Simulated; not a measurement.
# SrClF at several levels of theory

One geometry, relaxed with PBE, and single points on it; plane waves with PAW potentials, scalar-relativistic unless the row names spin-orbit coupling. No spin polarisation. Meshes are on the primitive cell of 6 atoms. Gaps are the least over mesh and band path; pressure is positive in compression. Smearing is Gaussian, 0.02 eV.

```cif
data_structure
_symmetry_space_group_name_H-M 'P4/nmm:1'
_symmetry_Int_Tables_number 129
_cell_length_a 4.1665
_cell_length_b 4.1665
_cell_length_c 7.0535
_cell_angle_alpha 90.000
_cell_angle_beta 90.000
_cell_angle_gamma 90.000
_cell_volume 122.45
loop_
_atom_site_label
_atom_site_type_symbol
_atom_site_symmetry_multiplicity
_atom_site_Wyckoff_symbol
_atom_site_fract_x
_atom_site_fract_y
_atom_site_fract_z
_atom_site_occupancy
Sr1 Sr 2 c 0.50000 0.00000 0.20016 1
Cl1 Cl 2 c 0.50000 0.00000 0.64380 1
F1 F 2 a 0.00000 0.00000 0.00000 1
```

```json
{"level": "PBE", "cutoff (eV)": "420", "k mesh": "6×6×4", "gap (eV)": "5.95", "pressure (GPa)": "0.0", "rough cost with bands (core-min)": "0.8"}
```

**Question.** What do r2SCAN, PBE with spin-orbit coupling, PBEsol give on the same cell?

**Answer.**
```
                       level cutoff (eV) k mesh gap (eV) pressure (GPa) rough cost with bands (core-min)
                      r2SCAN          500   6×6×4      6.52            -1.7                                 1
PBE with spin-orbit coupling          420   6×6×4      5.90             0.0                               1.4
                      PBEsol          420   6×6×4      5.76            -3.0                               0.8
```

Hardware used for the timed runs behind this: one thread of Intel Xeon 6975P-C (Granite Rapids). The hosts were shared with other jobs. The program was a development build.
